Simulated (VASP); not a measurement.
# CClF3 (Cmc2_1) in VASP: electric field gradients with PBEsol

Aim: the electric field gradients of CClF3 with PBEsol.

Everything below comes from runs of VASP 6.6.1. Logs are shortened: lines on timing, memory, paths and dates and some standing lists are left out, and cuts for length are marked.

## 1. The structure

Symmetry: Cmc2_1, No. 36, orthorhombic system. The conventional cell has a = 7.172 Å, b = 9.553 Å, c = 4.679 Å, α = 90.00°, β = 90.00°, γ = 90.00°. C (site symmetry m) is surrounded by 3 F at 1.34 Å. Cl (site symmetry m) has 1 C at 1.74 Å as nearest neighbours. F (site symmetry m) is surrounded by 1 C at 1.34 Å. F (site symmetry 1) is surrounded by 1 C at 1.34 Å.

The cell comes from a database or a generator and needn't be the stable form of this composition.

## 2. Electric field gradients, PBEsol

Input file INCAR:

```
SYSTEM = CClF3
PREC = Accurate ; ENCUT = 520
EDIFF = 1E-7 ; ISMEAR = -1
SIGMA = 0.02 ; LREAL = .False.
LASPH = .True. ; NELM = 80
ALGO = Normal ; ISIF = 2
LWAVE = .False. ; LCHARG = .False.
GGA = PS ; LEFG = .True.
```

Input file KPOINTS:

```
regular mesh
0
Gamma
  4 4 5
  0 0 0
```

Input file POSCAR:

```
CClF3
1.0
    3.5860080500     -4.7762632100      0.0000000000
    3.5860080500      4.7762632100      0.0000000000
    0.0000000000      0.0000000000      4.6791897900
C Cl F
2 2 6
Direct
    0.3103661200      0.6896338800      0.9986446100
    0.6896338800      0.3103661200      0.4986446100
    0.1339337800      0.8660662200      0.9037435900
    0.8660662200      0.1339337800      0.4037435900
    0.3254188000      0.6745812000      0.2837098500
    0.6745812000      0.3254188000      0.7837098500
    0.5265447000      0.7764149800      0.8942009800
    0.4734553000      0.2235850200      0.3942009800
    0.2235850200      0.4734553000      0.8942009800
    0.7764149800      0.5265447000      0.3942009800
```

Potentials or basis: VASP PAW PBE potentials, release 64 (C, Cl, F).

Started as:

```
> cat potpaw_PBE.64/C/POTCAR potpaw_PBE.64/Cl/POTCAR potpaw_PBE.64/F/POTCAR > POTCAR
> mpirun -np 1 vasp_std > vasp.out
```

OUTCAR:

```text
SYSTEM = CClF3
   PREC = Accurate
   ENCUT = 520
   EDIFF = 1E-7
   ISMEAR = -1
   LREAL = .False.
   LASPH = .True.
   NELM = 80
   ISIF = 2
   GGA = PS

 ion  position               nearest neighbor table
   1  0.310  0.690  0.999-   5 1.34   7 1.34   9 1.34   3 1.74
   2  0.690  0.310  0.499-   6 1.34   8 1.34  10 1.34   4 1.74
   3  0.134  0.866  0.904-   1 1.74
   4  0.866  0.134  0.404-   2 1.74
   5  0.325  0.675  0.284-   1 1.34
   6  0.675  0.325  0.784-   2 1.34
   7  0.527  0.776  0.894-   1 1.34
   8  0.473  0.224  0.394-   2 1.34
   9  0.224  0.473  0.894-   1 1.34
  10  0.776  0.527  0.394-   2 1.34

  LATTYP: Found a base centered orthorhombic cell.
 ALAT       =     7.1720161000
 B/A-ratio  =     1.3319164774
 C/A-ratio  =     0.6524232133

  Lattice vectors:

 A1 = (   3.5860080500,  -4.7762632100,   0.0000000000)
 A2 = (   3.5860080500,   4.7762632100,   0.0000000000)
 A3 = (   0.0000000000,   0.0000000000,   4.6791897900)

Analysis of symmetry for initial positions (statically):
=====================================================================
 Subroutine PRICEL returns:
 Original cell was already a primitive cell.

 Routine SETGRP: Setting up the symmetry group for a
 base centered orthorhombic supercell.

 Subroutine GETGRP returns: Found  4 space group operations
 (whereof  2 operations were pure point group operations)
 out of a pool of  8 trial point group operations.

The static configuration has the point symmetry C_1h.
 The point group associated with its full space group is C_2v.

Analysis of symmetry for dynamics (positions and initial velocities):
=====================================================================
 Subroutine PRICEL returns:
 Original cell was already a primitive cell.

 Routine SETGRP: Setting up the symmetry group for a
 base centered orthorhombic supercell.

 Subroutine GETGRP returns: Found  4 space group operations
 (whereof  2 operations were pure point group operations)
 out of a pool of  8 trial point group operations.
[... 1036 lines left out ...]
  -------------------------------------------------------------------------------------
  Total        1.0023516      0.6679257      0.9434199      0.0000000      0.0000000      0.0000000
  in kB       10.0191413      6.6763423      9.4300811      0.0000000      0.0000000      0.0000000
  external PRESSURE =       8.7085216 kB  Pullay stress =       0.0000000 kB

 VOLUME and BASIS-vectors are now :
 -----------------------------------------------------------------------------
  energy-cutoff  :      520.00
  volume of cell :      160.29
      direct lattice vectors                 reciprocal lattice vectors
     3.586008050 -4.776263210  0.000000000     0.139430808 -0.104684348  0.000000000
     3.586008050  4.776263210  0.000000000     0.139430808  0.104684348  0.000000000
     0.000000000  0.000000000  4.679189790     0.000000000  0.000000000  0.213712212

 POSITION                                       TOTAL-FORCE (eV/Angst)
 -----------------------------------------------------------------------------------
      3.58601      1.81148      4.67285        -0.000000     -0.003426      0.004599
      3.58601     -1.81148      2.33325        -0.000000      0.003426      0.004599
      3.58601      3.49686      4.22879        -0.000000      0.057196     -0.000073
      3.58601     -3.49686      1.88919        -0.000000     -0.057196     -0.000073
      3.58601      1.66769      1.32753        -0.000000      0.032234      0.099392
      3.58601     -1.66769      3.66713        -0.000000     -0.032234      0.099392
      4.67242      1.19345      4.18414         0.109377     -0.029684     -0.051959
      2.49959     -1.19345      1.84454        -0.109377      0.029684     -0.051959
      2.49959      1.19345      4.18414        -0.109377     -0.029684     -0.051959
      4.67242     -1.19345      1.84454         0.109377      0.029684     -0.051959
 -----------------------------------------------------------------------------------
    total drift:                                0.000000     -0.000000      0.001543

  FREE ENERGIE OF THE ION-ELECTRON SYSTEM (eV)
  ---------------------------------------------------
  free  energy   TOTEN  =       -49.3927220086 eV

  energy  without entropy=      -49.3927220086  energy(sigma->0) =      -49.39272201

 Electric field gradients (V/A^2)
---------------------------------------------------------------------
 ion       V_xx      V_yy      V_zz      V_xy      V_xz      V_yz
---------------------------------------------------------------------
   1       6.185   -11.282     5.097     0.000    -0.000     4.527
   2       6.185   -11.282     5.097    -0.000    -0.000    -4.527
   3    -191.992   340.053  -148.062    -0.000     0.000  -137.841
   4    -191.992   340.053  -148.062    -0.000    -0.000   137.841
   5    -138.361  -133.529   271.890    -0.000    -0.000   -54.866
   6    -138.361  -133.529   271.890    -0.000     0.000    54.866
   7     129.510   -43.274   -86.236  -161.585  -118.187    71.961
   8     129.510   -43.274   -86.236  -161.585   118.187   -71.961
   9     129.510   -43.274   -86.236   161.585   118.187    71.961
  10     129.510   -43.274   -86.236   161.585  -118.187   -71.961
---------------------------------------------------------------------

 Electric field gradients after diagonalization (V/A^2)
 (convention: |V_zz| > |V_xx| > |V_yy|)
----------------------------------------------------------------------
 ion       V_xx      V_yy      V_zz     asymmetry (V_yy - V_xx)/ V_zz
----------------------------------------------------------------------
   1       6.265     6.185   -12.450       0.006
   2       6.265     6.185   -12.450       0.006
   3    -191.992  -184.297   376.289       0.020
   4    -191.992  -184.297   376.289       0.020
   5    -140.823  -138.361   279.183       0.009
   6    -140.823  -138.361   279.183       0.009
   7    -140.553  -138.245   278.798       0.008
   8    -140.553  -138.245   278.798       0.008
   9    -140.553  -138.245   278.798       0.008
  10    -140.553  -138.245   278.798       0.008
----------------------------------------------------------------------

           NMR quadrupolar parameters

 Cq : quadrupolar parameter    Cq=e*Q*V_zz/h
 eta: asymmetry parameters     (V_yy - V_xx)/ V_zz
 Q  : nuclear electric quadrupole moment in mb (millibarn)
----------------------------------------------------------------------
 ion       Cq(MHz)       eta       Q (mb)
----------------------------------------------------------------------
   1      -0.030       0.006       1.000
   2      -0.030       0.006       1.000
   3       0.910       0.020       1.000
   4       0.910       0.020       1.000
   5       0.675       0.009       1.000
   6       0.675       0.009       1.000
   7       0.674       0.008       1.000
   8       0.674       0.008       1.000
   9       0.674       0.008       1.000
  10       0.674       0.008       1.000
----------------------------------------------------------------------
```

It took 67 s on 1 thread of Intel Xeon 6975P-C (Granite Rapids), shared host; peak memory 0.32 GiB.

Results:

* Free energy: -49.3927 eV
* Pressure: 0.9 GPa
* Largest force: 0.125 eV/Å
* Band gap on the k mesh: 6.73 eV, indirect (least direct gap 6.75 eV)

Forces on the atoms (eV/Å):
```
C    0.000 -0.003  0.005
C    0.000  0.003  0.005
Cl   0.000  0.057  0.000
Cl   0.000 -0.057  0.000
F    0.000  0.032  0.099
F    0.000 -0.032  0.099
F    0.109 -0.030 -0.052
F   -0.109  0.030 -0.052
F   -0.109 -0.030 -0.052
F    0.109  0.030 -0.052
```

Electric field gradients, principal values (V/Å²):
```csv
atom,Vxx,Vyy,Vzz
1 C,6.185,6.265,-12.450
2 C,6.185,6.265,-12.450
3 Cl,-184.297,-191.992,376.289
4 Cl,-184.297,-191.992,376.289
5 F,-138.361,-140.823,279.183
6 F,-138.361,-140.823,279.183
7 F,-138.245,-140.553,278.798
8 F,-138.245,-140.553,278.798
9 F,-138.245,-140.553,278.798
10 F,-138.245,-140.553,278.798
```

Caveat: the PAW data sets were made with another functional, which shifts forces and pressure a little; an odd mesh through Γ misses points on the zone boundary, where band edges often lie.
